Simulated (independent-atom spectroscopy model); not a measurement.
CaNiH₃: electron backscattering and penetration

Material: CaNiH₃, density 3.775 g/cm³ (from a cell in the Crystallography Open Database). Simulated by single-scattering Monte Carlo in a thick homogeneous target (6000 tracks per energy, so values carry statistical noise): Dirac partial-wave elastic cross sections of free atoms and continuous slowing down by the Joy-Luo formula, without straggling or secondary electrons. Tracks are followed down to 3 % of the beam energy or 100 eV, whichever is larger.

Beam tilt 45° from the normal.

| beam (keV) | backscatter coefficient | mean exit energy / beam energy | depth holding 99 % of tracks (nm) | median deposition depth (nm) | radius holding 90 % of exits (nm) |
| --- | --- | --- | --- | --- | --- |
| 15 | 0.36 | 0.70 | 1200 | 370 | 810 |
| 30 | 0.36 | 0.71 | 4100 | 1200 | 2700 |
| 50 | 0.37 | 0.72 | 9900 | 2900 | 6400 |

Run: 2.9 s of CPU time on 1 thread of Intel(R) Xeon(R) Processor @ 2.60GHz (shared host), peak memory 0.87 GiB.
